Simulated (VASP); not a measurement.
# ScAl (Pm-3m) in VASP: further runs

Runs on ScAl. Level: PBE. Tasks: single point.

Everything below comes from runs of VASP 6.6.1. Logs are shortened: lines on timing, memory, paths and dates and some standing lists are left out, and cuts for length are marked.

## (1) The crystal as given

It takes space group Pm-3m (No. 221, cubic). Conventional cell: a = 3.370 Å, b = 3.370 Å, c = 3.370 Å, α = 90.00°, β = 90.00°, γ = 90.00°. Sc (site symmetry m-3m) has 8 Al at 2.92 Å as nearest neighbours. Al (site symmetry m-3m) is surrounded by 8 Sc at 2.92 Å.

The cell comes from a database or a generator and needn't be the stable form of this composition.

## (2) Single point, PBE (the same crystal in its conventional cell)

INCAR

```
SYSTEM = ScAl
PREC = Accurate ; ENCUT = 520
EDIFF = 1E-7 ; ISMEAR = 0
SIGMA = 0.1 ; LREAL = .FALSE.
LASPH = .TRUE. ; NELM = 100
ALGO = Normal ; ISIF = 2
LWAVE = .FALSE. ; LCHARG = .FALSE.
GGA = PE ; NBANDS = 14
```

KPOINTS

```
regular mesh
0
G
  12 12 12
  0 0 0
```

POSCAR

```
ScAl
1.0
    3.3790994156      0.0000000000      0.0000000000
    0.0000000000      3.3790994156      0.0000000000
    0.0000000000      0.0000000000      3.3790994156
Sc Al
1 1
Direct
    0.5000000000      0.5000000000      0.5000000000
    0.0000000000      0.0000000000      0.0000000000
```

Potentials or basis: VASP PAW PBE potentials, release 64 (Sc_sv, Al).

The run is started by

```bash
$ cat potpaw_PBE.64/Sc_sv/POTCAR potpaw_PBE.64/Al/POTCAR > POTCAR
$ mpirun -np 1 vasp_std > vasp.out
```

OUTCAR:

```text
SYSTEM = ScAl
   PREC = Accurate
   ENCUT = 520
   EDIFF = 1E-7
   ISMEAR = 0
   LREAL = .FALSE.
   LASPH = .TRUE.
   NELM = 100
   ISIF = 2
   GGA = PE

 ion  position               nearest neighbor table
   1  0.500  0.500  0.500-   2 2.93   2 2.93   2 2.93   2 2.93   2 2.93   2 2.93   2 2.93   2 2.93

   2  0.000  0.000  0.000-   1 2.93   1 2.93   1 2.93   1 2.93   1 2.93   1 2.93   1 2.93   1 2.93

  LATTYP: Found a simple cubic cell.
 ALAT       =     3.3790994156

  Lattice vectors:

 A1 = (   3.3790994156,   0.0000000000,   0.0000000000)
 A2 = (   0.0000000000,   3.3790994156,   0.0000000000)
 A3 = (   0.0000000000,   0.0000000000,   3.3790994156)

Analysis of symmetry for initial positions (statically):
=====================================================================
 Subroutine PRICEL returns:
 Original cell was already a primitive cell.

 Routine SETGRP: Setting up the symmetry group for a
 simple cubic supercell.

 Subroutine GETGRP returns: Found 48 space group operations
 (whereof 48 operations were pure point group operations)
 out of a pool of 48 trial point group operations.

The static configuration has the point symmetry O_h .

Analysis of symmetry for dynamics (positions and initial velocities):
=====================================================================
 Subroutine PRICEL returns:
 Original cell was already a primitive cell.

 Routine SETGRP: Setting up the symmetry group for a
 simple cubic supercell.

 Subroutine GETGRP returns: Found 48 space group operations
 (whereof 48 operations were pure point group operations)
 out of a pool of 48 trial point group operations.

The dynamic configuration has the point symmetry O_h .

 Subroutine INISYM returns: Found 48 space group operations
 (whereof 48 operations are pure point group operations),
 and found     1 'primitive' translations

----------------------------------------------------------------------------------------

                                     Primitive cell

  volume of cell :      38.5836

  direct lattice vectors                    reciprocal lattice vectors
     3.379099416  0.000000000  0.000000000     0.295936839  0.000000000  0.000000000
     0.000000000  3.379099416  0.000000000     0.000000000  0.295936839  0.000000000
     0.000000000  0.000000000  3.379099416     0.000000000  0.000000000  0.295936839

  length of vectors
     3.379099416  3.379099416  3.379099416     0.295936839  0.295936839  0.295936839

  position of ions in fractional coordinates (direct lattice)
     0.500000000  0.500000000  0.500000000
     0.000000000  0.000000000  0.000000000

  ion indices of the primitive-cell ions
   primitive index   ion index
                 1           1
                 2           2

----------------------------------------------------------------------------------------

 KPOINTS: regular mesh

Automatic generation of k-mesh.
 Grid dimensions read from file:
 generate k-points for:   12   12   12

 Generating k-lattice:

  Cartesian coordinates                     Fractional coordinates (reciprocal lattice)
     0.024661403  0.000000000  0.000000000     0.083333333  0.000000000  0.000000000
     0.000000000  0.024661403  0.000000000     0.000000000  0.083333333  0.000000000
     0.000000000  0.000000000  0.024661403     0.000000000  0.000000000  0.083333333

  Length of vectors
     0.024661403  0.024661403  0.024661403

  Shift w.r.t. Gamma in fractional coordinates (k-lattice)
     0.000000000  0.000000000  0.000000000

 Subroutine IBZKPT returns following result:
 ===========================================

 Found     84 irreducible k-points:

 Following reciprocal coordinates:
            Coordinates               Weight
  0.000000  0.000000  0.000000      1.000000
  0.083333  0.000000  0.000000      6.000000
  0.166667  0.000000  0.000000      6.000000
  0.250000  0.000000  0.000000      6.000000
  0.333333  0.000000  0.000000      6.000000
  0.416667  0.000000  0.000000      6.000000
[... 16 lines left out ...]
  0.333333  0.333333  0.000000     12.000000
  0.416667  0.333333  0.000000     24.000000
 [... further k-points ...]
   k-points           NKPTS =     84   k-points in BZ     NKDIM =     84   number of bands    NBANDS=     14
   number of dos      NEDOS =    301   number of ions     NIONS =      2
   total plane-waves  NPLWV =  21952
   dimension x,y,z NGX =    28 NGY =   28 NGZ =   28
   dimension x,y,z NGXF=    56 NGYF=   56 NGZF=   56
   ions per type =               1   1
   NGX,Y,Z   is equivalent  to a cutoff of  13.78, 13.78, 13.78 a.u.
   NGXF,Y,Z  is equivalent  to a cutoff of  27.55, 27.55, 27.55 a.u.
 SYSTEM =  ScAl
   PREC   = accura    normal or accurate (medium, high low for compatibility)
   ISTART =      0    job   : 0-new  1-cont  2-samecut
   ICHARG =      2    charge: 1-file 2-atom 10-const
   ISPIN  =      1    spin polarized calculation?
   LNONCOLLINEAR =      F non collinear calculations
   LSORBIT =      F    spin-orbit coupling
   LASPH  =      T    aspherical Exc in radial PAW
   ENCUT  =  520.0 eV  38.22 Ry    6.18 a.u.   6.28  6.28  6.28*2*pi/ulx,y,z
   NELM   =    100;   NELMIN=  2; NELMDL= -5     # of ELM steps
   EDIFF  = 0.1E-06   stopping-criterion for ELM
   LREAL  =      F    real-space projection
   EDIFFG = 0.1E-05   stopping-criterion for IOM
   NSW    =      0    number of steps for IOM
   IBRION =     -1    ionic relax: 0-MD 1-quasi-New 2-CG
   NFREE  =      0    steps in history (QN), initial steepest desc. (CG)
   ISIF   =      2    stress and relaxation
   ISYM   =      2    0-nonsym 1-usesym 2-fastsym
   POTIM  = 0.5000    time-step for ionic-motion
   TEBEG  =    0.0;   TEEND  =   0.0 temperature during run
   PSTRESS=    0.0 pullay stress
   NELECT =      14.0000    total number of electrons
   NUPDOWN=      -1.0000    fix difference up-down
   EMIN   =  10.00;   EMAX   =-10.00  energy-range for DOS
   EFERMI =   0.00;   METHOD = LEGACY
   ISMEAR =     0;   SIGMA  =   0.10  broadening in eV -4-tet -1-fermi 0-gaus
   EFERMI_NEDOS =   21; number of points for ismear=-14 and -15
   IALGO  =     38    algorithm
   IMIX   =      4    mixing-type and parameters
     AMIX     =   0.40;   BMIX     =  1.00
     AMIX_MAG =   1.60;   BMIX_MAG =  1.00
  volume/ion in A,a.u.               =      19.29       130.19
  Fermi-wavevector in a.u.,A,eV,Ry     =   1.167660  2.206558 18.550601  1.363431
  Thomas-Fermi vector in A             =   2.304158
   LORBIT       =      0    0 simple, 1 ext, 2 COOP (PROOUT), +10 PAW based schemes
   GGA     = PE    functional components
   LHFCALC =     F    Hartree Fock is set to
   AEXX    =    0.0000 exact exchange contribution
   IVDW    =     0    specifies the selected vdW correction
   LEPSILON=     F    determine dielectric tensor
   LRPA    =     F    only Hartree local field effects (RPA)
 non-spin polarized calculation
 Gauss-broadening in eV      SIGMA  =   0.10
  energy-cutoff  :      520.00
  volume of cell :       38.58
 maximum number of plane-waves:      1064
 NGX is ok and might be reduce to    28
   NGX = 13   NGY = 13   NGZ = 13

 number of electron      14.0000001 magnetization

 Free energy of the ion-electron system (eV)
  ---------------------------------------------------
  ext. energy  EPLUGINS =         0.00000000
  ---------------------------------------------------
  free energy    TOTEN  =       -10.89024034 eV

  energy without entropy =      -10.88628854  energy(sigma->0) =      -10.88826444

 E-fermi :   5.9892     XC(G=0): -10.2796

 val. band max:        5.9674824600   @ k =   0.5000   0.5000   0.4167
 cond. band min:       5.9952745900   @ k =   0.3333   0.0000   0.0000
 fundamental gap:      0.0277921300
 Fermi energy:         5.9892423472

 k-point     1 :       0.0000    0.0000    0.0000
  band No.  band energies     occupation
      1     -43.4794      2.00000
      2     -22.0635      2.00000
      3     -22.0635      2.00000
      4     -22.0635      2.00000
      5      -2.4422      2.00000
      6       5.3464      2.00000
      7       5.3464      2.00000
      8       8.6827      0.00000
      9       8.6827      0.00000
     10       8.6827      0.00000
     11       9.6963      0.00000
     12       9.6963      0.00000
     13       9.6963      0.00000
     14      14.5263      0.00000

 k-point     2 :       0.0833    0.0000    0.0000
  band No.  band energies     occupation
      1     -43.4784      2.00000
      2     -22.0753      2.00000
      3     -22.0625      2.00000
      4     -22.0625      2.00000
      5      -2.3436      2.00000
      6       5.2446      2.00000
      7       5.3964      2.00000
      8       8.3613      0.00000
      9       8.3613      0.00000
     10       8.6971      0.00000
     11       9.4115      0.00000
     12      10.0845      0.00000
     13      10.0845      0.00000
     14      14.3555      0.00000

 k-point     3 :       0.1667    0.0000    0.0000
  band No.  band energies     occupation
      1     -43.4759      2.00000
      2     -22.1073      2.00000
      3     -22.0597      2.00000
      4     -22.0597      2.00000
      5      -2.0519      2.00000
      6       4.8526      2.00000
      7       5.5397      2.00000
      8       7.8558      0.00000
      9       7.8558      0.00000
     10       8.7370      0.00000
     11       9.0048      0.00000
     12      10.7965      0.00000
     13      10.7965      0.00000
     14      13.8930      0.00000

 k-point     4 :       0.2500    0.0000    0.0000
  band No.  band energies     occupation
      1     -43.4723      2.00000
      2     -22.1507      2.00000
      3     -22.0558      2.00000
      4     -22.0558      2.00000
      5      -1.5792      2.00000
      6       4.0901      2.00000
      7       5.7539      1.99913
      8       7.4059      0.00000
      9       7.4059      0.00000
     10       8.7926      0.00000
     11       8.9571      0.00000
     12      11.6091      0.00000
     13      11.6091      0.00000
     14      13.2681      0.00000

 k-point     5 :       0.3333    0.0000    0.0000
  band No.  band energies     occupation
      1     -43.4688      2.00000
      2     -22.1938      2.00000
      3     -22.0519      2.00000
      4     -22.0519      2.00000
      5      -0.9474      2.00000
      6       3.0962      2.00000
      7       5.9953      0.93202
      8       7.0627      0.00000
      9       7.0627      0.00000
     10       8.8493      0.00000
     11       9.2385      0.00000
[... 276 lines left out ...]
 k-point    22 :       0.5000    0.2500    0.0000
  band No.  band energies     occupation
      1     -43.4585      2.00000
      2     -22.2236      2.00000
      3     -22.1300      2.00000
      4     -22.0405      2.00000
      5       0.7106      2.00000
      6       2.3577      2.00000
      7       5.4076      2.00000
      8       6.3482      0.00000
      9       7.1109      0.00000
     10       8.1120      0.00000
     11       9.6681      0.00000
     12      11.5787      0.00000
     13      11.8884      0.00000
     14      13.7108      0.00000

 k-point    23 :       0.3333    0.3333    0.0000
  band No.  band energies     occupation
      1     -43.4585      2.00000
      2     -22.1785      2.00000
      3     -22.1741      2.00000
      4     -22.0405      2.00000
      5       0.2251      2.00000
      6       3.8150      2.00000
      7       4.3794      2.00000
      8       6.5415      0.00000
      9       7.4090      0.00000
     10       7.7949      0.00000
     11       9.5322      0.00000
     12      10.5799      0.00000
     13      12.4071      0.00000
     14      13.3532      0.00000

 k-point    24 :       0.4167    0.3333    0.0000
  band No.  band energies     occupation
      1     -43.4560      2.00000
      2     -22.2063      2.00000
      3     -22.1720      2.00000
      4     -22.0377      2.00000
      5       0.7142      2.00000
      6       3.2952      2.00000
      7       4.5967      2.00000
      8       6.2702      0.00007
      9       7.3524      0.00000
     10       7.7753      0.00000
     11       9.5832      0.00000
     12      10.8272      0.00000
     13      11.7854      0.00000
     14      13.3246      0.00000

 [... further k-points ...]

------------------------ aborting loop because EDIFF is reached ----------------------------------------

  FORCE on cell =-STRESS in cart. coord.  units (eV):
  Direction    XX          YY          ZZ          XY          YZ          ZX
  --------------------------------------------------------------------------------------
  -------------------------------------------------------------------------------------
  Total        0.0165067      0.0165067      0.0165067     -0.0000000      0.0000000     -0.0000000
  in kB        0.6854359      0.6854359      0.6854359     -0.0000000      0.0000000     -0.0000000
  external PRESSURE =       0.6854359 kB  Pullay stress =       0.0000000 kB

 VOLUME and BASIS-vectors are now :
 -----------------------------------------------------------------------------
  energy-cutoff  :      520.00
  volume of cell :       38.58
      direct lattice vectors                 reciprocal lattice vectors
     3.379099416  0.000000000  0.000000000     0.295936839  0.000000000  0.000000000
     0.000000000  3.379099416  0.000000000     0.000000000  0.295936839  0.000000000
     0.000000000  0.000000000  3.379099416     0.000000000  0.000000000  0.295936839

 POSITION                                       TOTAL-FORCE (eV/Angst)
 -----------------------------------------------------------------------------------
      1.68955      1.68955      1.68955         0.000000      0.000000      0.000000
      0.00000      0.00000      0.00000         0.000000      0.000000      0.000000
 -----------------------------------------------------------------------------------
    total drift:                                0.000000      0.000000      0.000000

  FREE ENERGIE OF THE ION-ELECTRON SYSTEM (eV)
  ---------------------------------------------------
  free  energy   TOTEN  =       -10.8902403424 eV

  energy  without entropy=      -10.8862885380  energy(sigma->0) =      -10.88826444
```

Run time: 18 s. Hardware: 1 thread of Intel Xeon 6975P-C (Granite Rapids), shared host; peak memory 0.19 GiB.

Results:

```yaml
Free_energy: -10.8902 eV
Pressure: 0.1 GPa
Band_gap_on_the_k_mesh: none (metal or under the smearing width)
```

Levels at points of the mesh, in eV from the Fermi level:
| k point | band 3 | band 4 | band 5 | band 6 | band 7 | band 8 | band 9 | band 10 | band 11 | band 12 |
| --- | --- | --- | --- | --- | --- | --- | --- | --- | --- | --- |
| (0.00, 0.00, 0.00) | -28.05 | -28.05 | -8.43 | -0.64 | -0.64 | 2.69 | 2.69 | 2.69 | 3.71 | 3.71 |
| (0.50, 0.00, 0.00) | -28.04 | -28.04 | -5.67 | -4.53 | 0.29 | 0.79 | 0.79 | 2.92 | 3.77 | 6.02 |
| (0.50, 0.50, 0.00) | -28.20 | -28.02 | -4.69 | -1.86 | -1.86 | -0.81 | 1.54 | 1.54 | 3.65 | 4.83 |
| (0.50, 0.50, 0.50) | -28.18 | -28.18 | -2.52 | -2.52 | -2.52 | -0.50 | 2.89 | 2.89 | 2.89 | 3.72 |

## (3) Single point, PBE

INCAR

```
SYSTEM = ScAl
ALGO = Normal
EDIFF = 1E-6
ENCUT = 520
GGA = PE
ISIF = 2
ISMEAR = 0
LASPH = .TRUE.
LCHARG = .TRUE.
LELF = .TRUE.
LREAL = .FALSE.
LVHAR = .TRUE.
LWAVE = .FALSE.
NBANDS = 14
NELM = 100
PREC = Accurate
SIGMA = 0.1
```

KPOINTS

```
k-points
0
G
  6 6 6
  0 0 0
```

POSCAR

```
ScAl
1.0
    3.3703489700      0.0000000000      0.0000000000
    0.0000000000      3.3703489700      0.0000000000
    0.0000000000      0.0000000000      3.3703489700
Sc Al
1 1
Direct
    0.5000000000      0.5000000000      0.5000000000
    0.0000000000      0.0000000000      0.0000000000
```

Potentials or basis: VASP PAW PBE potentials, release 64 (Sc_sv, Al).

The run is started by

```bash
$ cat potpaw_PBE.64/Sc_sv/POTCAR potpaw_PBE.64/Al/POTCAR > POTCAR
$ mpirun -np 1 vasp_std > vasp.out
```

It took 5.8 s on 1 thread of Intel Xeon 6975P-C (Granite Rapids), shared host; peak memory 0.16 GiB.

Results (log left out):

```
Free energy            : -10.8859 eV
Pressure               : 0.7 GPa
Band gap on the k mesh : none (metal or under the smearing width)
```

Levels at points of the mesh, in eV from the Fermi level:
```tsv
k point	band 4	band 5	band 6	band 7	band 8	band 9	band 10	band 11
(0.00, 0.00, 0.00)	-28.07	-8.51	-0.70	-0.70	2.68	2.68	2.68	3.69
(0.50, 0.00, 0.00)	-28.05	-5.73	-4.59	0.24	0.75	0.75	2.90	3.76
(0.50, 0.50, 0.00)	-28.04	-4.75	-1.90	-1.90	-0.86	1.50	1.50	3.64
(0.50, 0.50, 0.50)	-28.20	-2.58	-2.58	-2.58	-0.51	2.87	2.87	2.87
```
